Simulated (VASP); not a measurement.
Input of a VASP 6.6.1 run:

File INCAR:

```
ALGO = Normal
EDIFF = 1E-7
EDIFFG = -0.005
ENCUT = 600
GGA = PE
IBRION = 2
ISIF = 3
ISMEAR = -1
LASPH = True
LCHARG = False
LREAL = False
LWAVE = False
NELM = 100
NSW = 40
PREC = Accurate
SIGMA = 0.05
```

KPOINTS

```
k-points
0
Gamma
  5 5 5
```

POSCAR

```
KNbO3
1.0
    4.0291827800      0.0000000000      0.0000000000
    0.0000000000      4.0291827800      0.0000000000
    0.0000000000      0.0000000000      4.0291827800
Nb K O
1 1 3
Direct
    0.5000000000      0.5000000000      0.5000000000
    0.0000000000      0.0000000000      0.0000000000
    0.5000000000      0.5000000000      0.0000000000
    0.5000000000      0.0000000000      0.5000000000
    0.0000000000      0.5000000000      0.5000000000
```

Potentials or basis: VASP PAW PBE potentials, release 64 (Nb_sv, K_sv, O).

Launch:

```console
$ cat potpaw_PBE.64/Nb_sv/POTCAR potpaw_PBE.64/K_sv/POTCAR potpaw_PBE.64/O/POTCAR > POTCAR
$ mpirun -np 1 vasp_std > vasp.out
```

**Question.** Estimate the relaxed cell.

**Answer.** a = 4.024 Å, b = 4.024 Å, c = 4.024 Å, α = 90.00°, β = 90.00°, γ = 90.00°.

**Question.** Estimate the relaxed volume.

**Answer.** 13.04 Å³/atom.

**Question.** Estimate the space group after relaxing (to 0.05 Å).

**Answer.** Pm-3m (No. 221).

**Question.** Estimate the band gap on the k mesh.

**Answer.** 1.62 eV, indirect (least direct gap 2.17 eV).

Final structure:
```cif
data_structure
_symmetry_space_group_name_H-M 'P 1'
_symmetry_Int_Tables_number 1
_cell_length_a 4.0244
_cell_length_b 4.0244
_cell_length_c 4.0244
_cell_angle_alpha 90.000
_cell_angle_beta 90.000
_cell_angle_gamma 90.000
_cell_volume 65.18
loop_
_atom_site_label
_atom_site_type_symbol
_atom_site_fract_x
_atom_site_fract_y
_atom_site_fract_z
_atom_site_occupancy
Nb1 Nb 0.50000 0.50000 0.50000 1
K1 K 0.00000 0.00000 0.00000 1
O1 O 0.50000 0.50000 0.00000 1
O2 O 0.50000 0.00000 0.50000 1
O3 O 0.00000 0.50000 0.50000 1
```

Caveat: an odd mesh through Γ misses points on the zone boundary, where band edges often lie.

Run time: the PBE cell relaxation behind this (5 atoms in its input) took 34 s on one MPI rank of Intel Xeon Platinum 8488C (Sapphire Rapids). The host was shared, so the time is rough.
